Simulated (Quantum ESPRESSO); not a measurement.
The system is LaP.

```
La P
1.0
     0.00000    3.01250    3.01250
     3.01250    0.00000    3.01250
     3.01250    3.01250    0.00000
La P
1 1
Cartesian
  0.0000 0.0000 0.0000
  3.0125 3.0125 3.0125
```

Base run:

* Program: Quantum ESPRESSO 7.5
* Functional: LDA
* Potentials or basis: GBRV 1.5 LDA
* Cutoff: 612 eV
* Density cutoff: 4898 eV
* k mesh: 8 × 8 × 8
* Occupations: fermi-dirac, width 0.05 eV
* Spin: no spin polarisation

Its results: band gap on the k mesh none (metal or under the smearing width); pressure -3.2 GPa.

Problem. The run is repeated on the same cell with these changes: functional from LDA to PBEsol; potentials or basis from GBRV 1.5 LDA to GBRV 1.5 PBEsol. What comes out?

Solution. Band gap on the k mesh none (metal or under the smearing width); pressure -1.7 GPa.

Caveats: some levels on the path didn't converge (some runs); spin-orbit coupling is left out, which moves the levels of the heavy elements (some runs).

Wall-clock times with 2 atoms in the input: PBEsol single point, 20 s; LDA band structure, 38 s. They ran on 2 MPI ranks of Intel Xeon 6975P-C (Granite Rapids). The times give a sense of scale, and aren't a controlled comparison. The hosts were shared with other jobs.
